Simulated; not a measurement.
**NaScB4H16: Electric field gradients**

The cell is a computed structure from the Materials Project (it need not be an observed phase), taken as it stands.

Space group Cmcm (No. 63); a = 8.2270, b = 11.8111, c = 8.7349 Å.

| site | Wyckoff | site symmetry | x | y | z |
| --- | --- | --- | --- | --- | --- |
| Na | 4a | 2/m.. | 0.0000 | 0.0000 | 0.0000 |
| Sc | 4c | m2m | 0.5000 | 0.1407 | 0.2500 |
| B5 | 8f | m.. | 0.5000 | 0.2517 | 0.4665 |
| B9 | 8g | ..m | 0.7302 | 0.0263 | 0.2500 |
| H13 | 8f | m.. | 0.5000 | 0.1496 | 0.4982 |
| H17 | 16h | 1 | 0.6210 | 0.2684 | 0.3850 |
| H25 | 8f | m.. | 0.5000 | 0.3074 | 0.5818 |
| H29 | 16h | 1 | 0.6456 | 0.0072 | 0.3636 |
| H37 | 8g | ..m | 0.8509 | 0.9680 | 0.2500 |
| H41 | 8g | ..m | 0.7630 | 0.1285 | 0.2500 |

One atom of each set is listed; the run and its k-mesh use a cell of 44 atoms with edges of 7.20, 7.20, 8.73 Å.

Method: Kohn–Sham DFT, r2SCAN, plane waves and PAW, scalar-relativistic, 500 eV cutoff, Γ-centred 4×4×3 k-points, Fermi–Dirac smearing 0.02 eV.

Conventions: |V_zz| ≥ |V_yy| ≥ |V_xx|, η = (V_xx − V_yy)/V_zz, C_Q = eQV_zz/h.

²³Na: I = 3/2, Q = 104.0 mb; ⁴⁵Sc: I = 7/2, Q = -220.0 mb; ¹⁰B: I = 3, Q = 84.59 mb; 2H: I = 1, Q = 2.858 mb. Quadrupole moments are those of Pyykkö's year-2017 table.

```json
{"site": "Na", "atoms": "2", "first shell": "6 H at 2.38–2.53 Å", "V_zz (10²¹ V/m²)": "-0.52", "η": "0.69", "C_Q (MHz)": "-1.31"}
{"site": "Sc", "atoms": "2", "first shell": "12 H at 2.16–2.21 Å", "V_zz (10²¹ V/m²)": "-0.38", "η": "0.53", "C_Q (MHz)": "2.02"}
{"site": "B5", "atoms": "4", "first shell": "4 H at 1.20–1.24 Å", "V_zz (10²¹ V/m²)": "-0.70", "η": "0.14", "C_Q (MHz)": "-1.43"}
{"site": "B9", "atoms": "4", "first shell": "4 H at 1.21–1.24 Å", "V_zz (10²¹ V/m²)": "-0.39", "η": "0.14", "C_Q (MHz)": "-0.799"}
{"site": "H13", "atoms": "4", "first shell": "1 B at 1.24 Å", "V_zz (10²¹ V/m²)": "1.59", "η": "0.21", "C_Q (MHz)": "0.110"}
{"site": "H17", "atoms": "8", "first shell": "1 B at 1.24 Å", "V_zz (10²¹ V/m²)": "1.54", "η": "0.24", "C_Q (MHz)": "0.107"}
{"site": "H25", "atoms": "4", "first shell": "1 B at 1.20 Å", "V_zz (10²¹ V/m²)": "1.93", "η": "0.06", "C_Q (MHz)": "0.134"}
{"site": "H29", "atoms": "8", "first shell": "1 B at 1.23 Å", "V_zz (10²¹ V/m²)": "1.61", "η": "0.20", "C_Q (MHz)": "0.111"}
{"site": "H37", "atoms": "4", "first shell": "1 B at 1.21 Å", "V_zz (10²¹ V/m²)": "1.90", "η": "0.07", "C_Q (MHz)": "0.131"}
{"site": "H41", "atoms": "4", "first shell": "1 B at 1.24 Å", "V_zz (10²¹ V/m²)": "1.55", "η": "0.24", "C_Q (MHz)": "0.107"}
```

At H13, H17, H25, H29, H37 and H41 V_zz points along its bond to B (within 3°) in each case.

The lattice is static: at room temperature BH₄ may turn and average the couplings of its hydrogen.

The run behind this (44 atoms in its input) needed 1.9 min of wall time on one thread of Arm Neoverse V1. Command: `dft run input.yaml --threads 1 --pin off --max-ram 2560MiB --backend cpu --events-out ev --progress --plain --runs-dir out`. The host was shared with other jobs. The program was a development build.
